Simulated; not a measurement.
The cell is COD entry 1537354, as deposited and not checked against the literature; nothing was relaxed.

Input and log of a run on LaSe: DFT, PBE, all-electron LAPW, scalar-relativistic.

Command: `dft run input.yaml --threads 1 --pin off --max-ram 2048MiB --backend cpu --events-out ev --progress --plain --runs-dir out` The run took about 47 s on 1 thread of a shared machine.

```yaml
crystal:
  lattice:
    - [0.0, 3.024, 3.024]
    - [3.024, 0.0, 3.024]
    - [3.024, 3.024, 0.0]
  atoms:
    - { symbol: La, position: [0.0, 0.0, 0.0] }
    - { symbol: Se, position: [0.5, 0.5, 0.5] }
kpoints:
  mp_grid: { grid: [7, 7, 7] }
  band_path:
    path:
      - [0.0, 0.0, 0.0]
      - [0.5, 0.0, 0.5]
      - [0.625, 0.25, 0.625]
      - [0.375, 0.375, 0.75]
      - [0.0, 0.0, 0.0]
      - [0.5, 0.5, 0.5]
      - [0.5, 0.25, 0.75]
      - [0.5, 0.0, 0.5]
    npoints: 14
scf:
  occupations: { method: fermi_dirac, width: 0.02 }
hamiltonian:
  xc: pbe
  pseudopotentials: { kind: all_electron, lapw: { basis_error: 0.00025 } }
output:
  forces: true
  stress: true
  eigenvalues: true
  populations: true
  dos: { projected: true, de: 0.2, e_range: [-14, 8] }
```

The log:

```
La: projections on atomic orbitals take those of the free atom 1s2 2s2 2p6 3s2 3p6 3d10 4s2 4p6 4d10 4f0 5s2 5p6 5d1 6s2, of charge +0.00 (hamiltonian.pseudopotentials.projection_atoms)
Se: projections on atomic orbitals take those of the free atom 1s2 2s2 2p6 3s2 3p6 3d10 4s2 4p4, of charge +0.00 (hamiltonian.pseudopotentials.projection_atoms)
LAPW: plane waves up to 7.313 Å⁻¹, error target 2.5e-4 eV per atom; small_component_spin mean_spin; Se in spheres of 1.490 Å, 24 of its electrons in bands, Dirac shells []; La in spheres of 1.534 Å, 29 of its electrons in bands, Dirac shells []
Engine: dft
Pseudopotentials: kind: all_electron
Pseudopotential: La, LAPW, valence charge 29, Koelling and Harmon's equation, gaussian nucleus
Pseudopotential: Se, LAPW, valence charge 24, Koelling and Harmon's equation, gaussian nucleus
Functional definition: PBE
  parameter kappa = 0.804
  parameter beta = 0.06672455060314922
  exchange = pbe_x(kappa = kappa, mu = beta*pi^2/3)
  correlation = pbe_c(beta = beta)
Crystal: 2 atoms, lattice volume = 55.306 Å³
Basis set: ecut = 203.73513398822777 eV, 339 PW (Γ), exchange–correlation at level 2
Bands: 32, of which v1, the nominal top of the filled ones, is band 27 counted from 1 (26 counted from 0)
Symmetry: 48 space group operations
Space group: Fm-3m (ITA 225), of the structure as read, at distance tolerance 3.8e-5 Å
k-points: 20 of 343
Non-local potential: La, projectors of the file, none
Non-local potential: Se, projectors of the file, none
Initial density: superposition of atomic densities (chi_scale 0.1, normalization cell, long waves kept (reshape's long-wave potential 0.00 eV rms))
Initial wavefunctions: plane waves of lowest kinetic energy (no species holds an atomic orbital)
Functional: x = pbe(κ = 0.804, μ = 0.2195149727645171), c = pbe(β = 0.06672455060314922)
iter 1 solved again at ethr=4.66e-4 eV; its pass at ethr=1.00e-1 eV (dr2=2.47e-1 eV) is discarded
SCF iter   1: F=—  HF=-297237.897878 eV  |F-HF|=—  |Δ(HF+E_count)|=         —  Δρ=1.49e-2  dr2=2.47e-1  ethr=4.66e-4  ⟨swp⟩=2.0  Hψ=4038  notcnv=0
preconditioner: auto → Kerker (q_TF=auto, 2.709 Å⁻¹)  [metal: Δε(μ)=0.035 eV  Ē_g=11.655 eV  σ=0.020 eV  W_gap=0.37  n_scr=14 (ndim 8)  ℏωp=19.3 eV  f_vac=0.000  D(μ)=2.89/eV (n_scr^D=26)]
SCF iter   2: F=—  HF=-297237.851125 eV  |F-HF|=—  |Δ(HF+E_count)|=   4.68e-2  Δρ=1.10e-2  dr2=1.49e-1  ethr=4.66e-4  ⟨swp⟩=2.3  Hψ=2086  notcnv=0
SCF iter   3: F=—  HF=-297237.834712 eV  |F-HF|=—  |Δ(HF+E_count)|=   1.64e-2  Δρ=4.49e-3  dr2=2.27e-2  ethr=2.80e-4  ⟨swp⟩=2.5  Hψ=2090  notcnv=0
SCF iter   4: F=—  HF=-297237.830964 eV  |F-HF|=—  |Δ(HF+E_count)|=   3.75e-3  Δρ=3.76e-3  dr2=1.88e-2  ethr=4.27e-5  ⟨swp⟩=2.9  Hψ=2111  notcnv=0
iter 5 solved again at ethr=6.86e-7 eV; its pass at ethr=3.55e-5 eV (dr2=3.64e-4 eV) is discarded
SCF iter   5: F=—  HF=-297237.831114 eV  |F-HF|=—  |Δ(HF+E_count)|=         —  Δρ=6.85e-4  dr2=3.65e-4  ethr=6.86e-7  ⟨swp⟩=2.0  Hψ=3366  notcnv=0
the basis was enlarged: its passes take 125.8 KiB over the memory plan, 1 of 1 planned eigensolver slots
SCF iter   6: F=—  HF=-297237.831198 eV  |F-HF|=—  |Δ(HF+E_count)|=   8.44e-5  Δρ=3.10e-4  dr2=6.96e-5  ethr=6.86e-7  ⟨swp⟩=3.0  Hψ=2016  notcnv=0
SCF iter   7: F=—  HF=-297237.831186 eV  |F-HF|=—  |Δ(HF+E_count)|=   1.24e-5  Δρ=1.62e-4  dr2=1.79e-5  ethr=1.31e-7  ⟨swp⟩=2.5  Hψ=1987  notcnv=0
SCF iter   8: F=—  HF=-297237.831195 eV  |F-HF|=—  |Δ(HF+E_count)|=   8.86e-6  Δρ=2.92e-5  dr2=7.65e-7  ethr=3.39e-8  ⟨swp⟩=3.0  Hψ=2035  notcnv=0
SCF iter   9: F=—  HF=-297237.831195 eV  |F-HF|=—  |Δ(HF+E_count)|=   2.12e-7  Δρ=1.31e-5  dr2=2.17e-7  ethr=1.44e-9  ⟨swp⟩=3.0  Hψ=2019  notcnv=0
SCF iter  10: F=-297237.831195 eV  HF=-297237.831195 eV  |F-HF|=1.40e-8  |Δ(HF+E_count)|=   8.32e-9  Δρ=5.57e-6  dr2=3.68e-8  ethr=4.09e-10  ⟨swp⟩=2.4  Hψ=1984  notcnv=0
SCF 1 converged in 10 iterations: F = -297237.831195 eV  dr2 = 3.68e-8
NSCF: frozen V_eff on 99 k-points
SCF converged after 10 iterations
Free energy (F): -297237.831195 eV
Harris-Foulkes:  -297237.831195 eV  (|F-HF|=1.40e-8)
Internal energy: -297237.827857 eV  (E = F + TS)
E sigma→0 (E₀):  -297237.829526 eV
Entropy (-TS):   -0.003338 eV (-1.669 meV/atom)
Fermi energy:    14.666355 eV
--- Per-component energies (eV) ---
  E_band       = -3895.896587
  E_kinetic    = 314526.291655
  E_xc         = -7948.749069
  E_electrostatic = -603815.370443  (all electrons and nuclei)
  E_smearing   = -0.003338  (= −TS)
  E_closure    = 0.000000  (closes the sum)
  E_atoms      = -297225.528428  (free atoms, spherical and without spin; not in F)
  Σ components = -297237.831195   (vs F -297237.831195, Δ=0.00e0)
  Basis errors (estimates in eV, not in F): energy 1.3e-4 per atom: plane waves 1.2e-4 (6.1e-5 summed), levels above the bands 1.3e-26, relativity 9.7e-9, radial functions 1.0e-5, core shells 1.1e-11; eigenvalues (radial functions only) 2.7e-7; not estimated: angular momenta, meshes, grids; target (lapw.basis_error) 2.5e-4; muffin-tin radii Se 1.490 Å, La 1.534 Å
--- Forces (eV/Å), atoms counted from 1 ---
  atom   1  La     0.00000000     0.00000000     0.00000000
  atom   2  Se     0.00000000     0.00000000     0.00000000
  max |Σ_I F_I| component: 1.17e-30 eV/Å
--- Stress (GPa, compression-positive) ---
        2.170187       0.000000      -0.000000
        0.000000       2.170187      -0.000000
       -0.000000      -0.000000       2.170187
  P = ⅓ Tr σ = 2.1702 GPa (21.702 kbar)
--- Band table (eV; the first three rows and the last of 20) ---
  k-point 0: bands = ["-245.2644", "-194.2312", "-178.8555", "-178.8555", "-178.8555", "-133.6984", "-133.6984", "-133.6984", "-82.8611", "-82.8611", "-82.8611", "-82.8604", "-82.8604", "-33.9228", "-33.9228", "-33.9135", "-33.9135", "-33.9135", "-18.6660", "-2.2566", "-2.2566", "-2.2566", "0.3992", "11.6100", "11.6100", "11.6100", "14.6841", "14.6841", "14.6841", "15.5838", "15.5838", "15.7307"]
  k-point 1: bands = ["-245.2644", "-194.2312", "-178.8555", "-178.8555", "-178.8555", "-133.6984", "-133.6984", "-133.6984", "-82.8611", "-82.8611", "-82.8611", "-82.8604", "-82.8604", "-33.9228", "-33.9228", "-33.9135", "-33.9135", "-33.9135", "-18.6562", "-2.5017", "-2.2635", "-2.2635", "0.7034", "10.8825", "11.2001", "11.2001", "14.6439", "14.9496", "14.9496", "15.9255", "15.9255", "15.9883"]
  k-point 2: bands = ["-245.2644", "-194.2312", "-178.8555", "-178.8555", "-178.8555", "-133.6984", "-133.6984", "-133.6984", "-82.8611", "-82.8611", "-82.8611", "-82.8604", "-82.8604", "-33.9228", "-33.9228", "-33.9135", "-33.9134", "-33.9134", "-18.6341", "-2.9344", "-2.2786", "-2.2786", "1.2800", "9.7373", "10.5328", "10.5328", "14.8731", "15.5275", "15.5275", "16.1393", "16.1393", "16.2182"]
  k-point 19: bands = ["-245.2644", "-194.2312", "-178.8555", "-178.8555", "-178.8555", "-133.6984", "-133.6984", "-133.6984", "-82.8611", "-82.8611", "-82.8611", "-82.8604", "-82.8604", "-33.9229", "-33.9228", "-33.9135", "-33.9134", "-33.9133", "-18.5982", "-2.7775", "-2.6478", "-2.4718", "1.0727", "10.0005", "10.7323", "10.8179", "14.7249", "15.3943", "16.0518", "16.0970", "16.1620", "16.2834"]
--- Löwdin populations: 2 sites ---
  site symbol       q [e]
     0     La     56.7953
     1     Se     34.1513
  spilling = 0.000587 (of n_electrons = 91.000000)
```
